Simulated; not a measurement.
LaP, 2 atoms in the cell. Symmetry: Fm-3m, No. 225, cubic system. The conventional cell has a = 6.025 Å, b = 6.025 Å, c = 6.025 Å, α = 90.00°, β = 90.00°, γ = 90.00°. La (site symmetry m-3m) has 6 P at 3.01 Å as nearest neighbours. Around P (site symmetry m-3m) lie 6 La at 3.01 Å. 

* Program: an electronic-structure code
* Task: single point
* Functional: PBE
* Potentials or basis: all-electron LAPW, scalar-relativistic
* Cutoff: 133 eV (chosen from the basis error)
* Basis error allowed: 0.003 eV/atom
* k mesh: 6 × 6 × 6
* Occupations: fermi-dirac, width 0.02 eV
* Spin: no spin polarisation

Potentials or basis: all-electron LAPW, scalar-relativistic.

The run is started by

```bash
$ dft run input.yaml --threads 2 --pin off --max-ram 6144MiB --backend cpu --events-out ev --progress --plain --runs-dir out
```

Hardware: 2 threads of Arm Neoverse V1 (shared host).

How long does it take, and how much memory?

Run time: 2.2 s on 2 threads of Arm Neoverse V1 (shared host), peak memory 0.23 GiB. Counts: scf iterations 7, plane waves 181, k points 16, bands 24.
